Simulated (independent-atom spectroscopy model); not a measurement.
Rb₂PbO₃: electron backscattering and penetration

Material: Rb₂PbO₃, density 5.798 g/cm³ (from a cell in the Crystallography Open Database). Monte Carlo simulation with 6000 electron tracks, free-atom Dirac elastic cross sections and the Joy-Luo stopping power; no straggling, secondaries or channelling.

Beam tilt 0° from the normal.

```
beam (keV)  backscatter coefficient  mean exit energy / beam energy  depth holding 99 % of tracks (nm)  median deposition depth (nm)  radius holding 90 % of exits (nm)
         2                     0.34                            0.70                                 56                            16                                 24
        20                     0.40                            0.74                               1700                           500                                860
        50                     0.41                            0.75                               7600                          2200                               3900
```

Run: 2.3 s of CPU time on 1 thread of Intel(R) Xeon(R) Processor @ 2.60GHz (shared host), peak memory 0.87 GiB.
